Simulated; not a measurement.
NaHF$_{2}$ (R-3m)

The calculation used DFT PBE+D3(BJ), scalar-relativistic, plane waves, PAW.

Cutoff 420 eV; k points 9×9×9 on the computed 4-atom cell (Γ-centred); Gaussian smearing, width 0.02 eV; no spin polarisation.

The structure is relaxed at this level of theory with its symmetry kept. Whether it is the stable form of this composition wasn't checked.

It takes space group R-3m (No. 166, trigonal). The conventional cell has a = 3.475 Å, b = 3.475 Å, c = 13.823 Å, α = 90.00°, β = 90.00°, γ = 120.00°. Na (site symmetry -3m) is surrounded by 6 F at 2.32 Å. H (site symmetry -3m) is surrounded by 2 F at 1.14 Å. F (site symmetry 3m) is surrounded by 1 H at 1.14 Å.

| Property | Result |
| --- | --- |
| Volume per atom | 12.05 Å³ |
| Kohn–Sham band gap | 6.94 eV |
| Löwdin character of the top 1 eV of the valence band | F 2p 99 % |
| Löwdin character of the lowest 1 eV of the conduction band | Na 3s 69 %, F 2s 15 %, H 1s 9 % |
| Bader charges (e) | Na (1 in the cell) 0.90, H (1 in the cell) 0.72, F (2 in the cell) -0.81 |

The PBE+D3(BJ) single point behind this (4 atoms in its input) took 38 s (wall time) on one thread (processor not recorded). The program was a development build.
